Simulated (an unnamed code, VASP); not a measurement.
## TiNi in VASP and in the unnamed code

```
Ti Ni
1.0
     3.04110    0.00000    0.00000
     0.00000    3.04110    0.00000
     0.00000    0.00000    3.04110
Ti Ni
1 1
Cartesian
  1.5206 1.5206 1.5206
  0.0000 0.0000 0.0000
```

Alike in both runs: task single point; functional PBE; k mesh 14 × 14 × 14; occupations gaussian, width 0.1 eV; no spin polarisation.

|  | VASP | unnamed code |
| --- | --- | --- |
| version | VASP 6.6.1 | unnamed code |
| potentials or method | VASP PAW PBE potentials, release 64 (Ti_sv, Ni) | scalar-relativistic, plane waves, PAW |
| plane-wave cutoff (eV) | 520 | 420 |
| valence electrons in the cell | 22 | 30 |

The unnamed code gave:

| Item | Value |
| --- | --- |
| gap on the k mesh at the Fermi level (eV) | none |
| pressure (GPa) | -4.4 |

Task: Which values does VASP return?

Result: gap on the k mesh at the Fermi level (eV): none; pressure (GPa): -4.5.

A gap of «none» marks a metal or a gap that the smearing closes. The functional is the same, so the differences come from potentials, cutoffs and numerics. The two sets of potentials don't hold the same shells in valence.

Spin polarisation is off, so any magnetic state and its effect on volume and gap are missing.

Time and hardware:

- unnamed code: 3.8 s of wall time on 1 thread (processor not recorded), started by `dft run input.yaml --threads 1 --pin off --max-ram 2560MiB --backend cpu --events-out ev --progress --plain --runs-dir out`.

Each time is that of a single run on a shared host, so it is rough. A time includes anything else that the run computed. The unnamed code was a development build. These times show the scale of the cost.
